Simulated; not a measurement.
# A plane-wave run on V2Ga5

input.yaml

```yaml
crystal:
  lattice:
    - [9.075485, 0.0, 0.0]
    - [0.0, 9.075485, 0.0]
    - [0.0, 0.0, 2.725277]
  atoms:
    - { symbol: V, position: [0.3197, 0.8197, 0.5] }
    - { symbol: V, position: [0.1803, 0.3197, 0.5] }
    - { symbol: V, position: [0.6803, 0.1803, 0.5] }
    - { symbol: V, position: [0.8197, 0.6803, 0.5] }
    - { symbol: Ga, position: [0.29368, 0.5603, 0.0] }
    - { symbol: Ga, position: [0.4397, 0.29368, 0.0] }
    - { symbol: Ga, position: [0.70632, 0.4397, 0.0] }
    - { symbol: Ga, position: [0.5603, 0.70632, 0.0] }
    - { symbol: Ga, position: [0.79368, 0.9397, 0.0] }
    - { symbol: Ga, position: [0.9397, 0.20632, 0.0] }
    - { symbol: Ga, position: [0.20632, 0.0603, 0.0] }
    - { symbol: Ga, position: [0.0603, 0.79368, 0.0] }
    - { symbol: Ga, position: [0.5, 0.0, 0.0] }
    - { symbol: Ga, position: [0.0, 0.5, 0.0] }
  symmetry: { tolerance: 0.0003 }
kpoints:
  mp_grid: { grid: [4, 4, 12], shift: [0, 0, 0] }
  band_path:
    path:
      - [0.0, 0.0, 0.0]
      - [0.0, 0.5, 0.0]
      - [0.5, 0.5, 0.0]
      - [0.0, 0.0, 0.0]
      - [0.0, 0.0, 0.5]
      - [0.0, 0.5, 0.5]
      - [0.5, 0.5, 0.5]
      - [0.0, 0.0, 0.5]
      - [0.0, 0.5, 0.0]
      - [0.0, 0.5, 0.5]
      - [0.5, 0.5, 0.0]
    npoints: 6
magnetization:
  spin_polarized: false
scf:
  occupations: { method: fermi_dirac }
  lower_state_search: "off"
  max_iter: 200
hamiltonian:
  pseudopotentials: { kind: paw }
  xc: pbe
basis:
  ecutwfc: 420
  fft_grid_basis: typed
output:
  forces: true
  stress: true
  eigenvalues: true
  bader: true
  populations: true
  elf: true
  write_potential: true
  volumetric_format: npy
  dos:
    e_range: [-12, 8]
    de: 0.05
    projected: { site_lists: { Ga: [Ga], V: [V] } }
checkpoint:
  read: saved_state
```

The run starts from an earlier solution of this cell. 

Output (shortened):

```
SCF iter   1: F=—  Δρ=1.65e-3  dr2=4.79e-3
SCF iter   2: F=—  Δρ=8.86e-4  dr2=1.46e-3
SCF iter   3: F=—  Δρ=1.62e-4  dr2=8.30e-5
SCF iter   4: F=—  Δρ=7.58e-5  dr2=1.19e-5
SCF iter   5: F=—  Δρ=2.82e-5  dr2=3.21e-6
SCF iter   6: F=—  Δρ=8.65e-6  dr2=4.84e-7
SCF iter   7: F=-49483.0163 eV  Δρ=2.98e-6  dr2=4.43e-8
Free energy (F): -49483.0163 eV
Harris-Foulkes:  -49483.0163 eV  (|F-HF|=3.21e-8)
Internal energy: -49482.7586 eV  (E = F + TS)
E sigma→0 (E₀):  -49482.8874 eV
Entropy (-TS):   -0.2577 eV (-18.408 meV/atom)
Fermi energy:    12.4290 eV
--- Per-component energies (eV) ---
  E_band       = -833.4063
  E_kinetic    = 2499.9431
  E_local      = -21335.8184  (includes V_loc(G=0)·N_el)
  E_nonlocal   = 4053.9948
  E_hartree    = 10038.1408
  E_xc         = -1215.1270
  E_vxc        = -1244.5678  (∫ρ·V_xc dr)
  E_paw        = -24327.5874  (= ΣΔE_a)
  E_vpaw       = -4883.2486  (= ΣTr[D̂ρ^β])
  E_aug_tail   = 0.0001  (compensation charges beyond the density's cutoff)
  E_ewald      = -19196.3046
  E_smearing   = -0.2577  (= −TS)
--- Forces (eV/Å), atoms counted from 1 ---
  atom   1  V      0.0454     0.0454     0.0000
  atom   2  V     -0.0454     0.0454     0.0000
  atom   3  V     -0.0454    -0.0454     0.0000
  atom   4  V      0.0454    -0.0454     0.0000
  atom   5  Ga    -0.0566     0.0627     0.0000
  atom   6  Ga    -0.0627    -0.0566     0.0000
  atom   7  Ga     0.0566    -0.0627     0.0000
  atom   8  Ga     0.0627     0.0566     0.0000
  atom   9  Ga    -0.0566    -0.0627     0.0000
  atom  10  Ga    -0.0627     0.0566     0.0000
  atom  11  Ga     0.0566     0.0627     0.0000
  atom  12  Ga     0.0627    -0.0566     0.0000
  atom  13  Ga     0.0000     0.0000     0.0000
  atom  14  Ga     0.0000     0.0000     0.0000
--- Stress (GPa, compression-positive) ---
       -3.3213       0.0000       0.0000
        0.0000      -3.3213       0.0000
        0.0000       0.0000      -4.8147
  P = ⅓ Tr σ = -3.8191 GPa (-38.191 kbar)
--- Löwdin populations: 14 sites ---
  site symbol       q [e]
     0      V     12.3365
     1      V     12.3365
     2      V     12.3365
     3      V     12.3365
     4     Ga     13.2268
     5     Ga     13.2268
     6     Ga     13.2268
     7     Ga     13.2268
     8     Ga     13.2268
     9     Ga     13.2268
    10     Ga     13.2268
    11     Ga     13.2268
    12     Ga     13.2292
    13     Ga     13.2292
  spilling = 0.0021 (of n_electrons = 182.0000)
--- Bader charges: 14 sites ---
  site symbol  charge [e]  shift [e]
     0      V      0.6789     0.0053
     1      V      0.6789     0.0053
     2      V      0.6789     0.0053
     3      V      0.6789     0.0053
     4     Ga     -0.2650     0.0020
     5     Ga     -0.2650     0.0020
     6     Ga     -0.2650     0.0020
     7     Ga     -0.2650     0.0020
     8     Ga     -0.2650     0.0020
     9     Ga     -0.2650     0.0020
    10     Ga     -0.2650     0.0020
    11     Ga     -0.2650     0.0020
    12     Ga     -0.2979     0.0026
    13     Ga     -0.2979     0.0026
```

Origin: a database entry at a rescaled volume. Caveats: no spin polarisation, so a magnetic state may lie lower.

Cost: the run behind this (14 atoms in its input) took 4.7 min on one thread (processor not recorded). The program was a development build.
